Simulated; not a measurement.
The system is AgI.

```
I Ag
1.0
     0.00000    3.23650    3.23650
     3.23650    0.00000    3.23650
     3.23650    3.23650    0.00000
I Ag
1 1
Direct
  0.75000 0.75000 0.75000
  0.00000 0.00000 0.00000
```

Measurements of this composition are mostly on another form, of space group No. 229.

Base run:

* Program: an electronic-structure code
* Functional: PBEsol
* Potentials or basis: built-in PAW
* Cutoff: 420 eV (not typed: the program's choice for these potentials)
* k mesh: 5 × 5 × 5
* Occupations: fermi-dirac, width 0.05 eV
* Spin: no spin polarisation

Its results: band gap on the k mesh 1.20 eV, direct; pressure -0.3 GPa.

**Question.** The run is repeated on the same cell with these changes: functional from PBEsol to PBE; k mesh from 5 × 5 × 5 to 7 × 7 × 7. What comes out?

**Answer.** Band gap on the k mesh 1.34 eV, direct; pressure 2.2 GPa.

Several settings changed at once, so the effect can't be laid on one alone.

Caveats: spin-orbit coupling is left out, which moves the levels of the heavy elements; the PAW data sets come from PBE, with cores solved anew for the run's functional, which leaves a small shift of forces and pressure (some runs); odd divisions of the mesh miss points on the zone boundary, where band edges often lie, so the gap on the mesh can be too wide (some runs).

Of two timed runs behind this (inputs of 2 atoms), the shorter took 4.1 s of wall time and the longer 9.9 s, on 2 threads of Arm Neoverse V2. Among them: PBEsol band structure, 9.9 s. Launch command: `dft run input.yaml --threads 2 --pin off --max-ram 5632MiB --backend cpu --events-out ev --progress --plain --runs-dir out`. The hosts were shared with other jobs. The program was a development build.
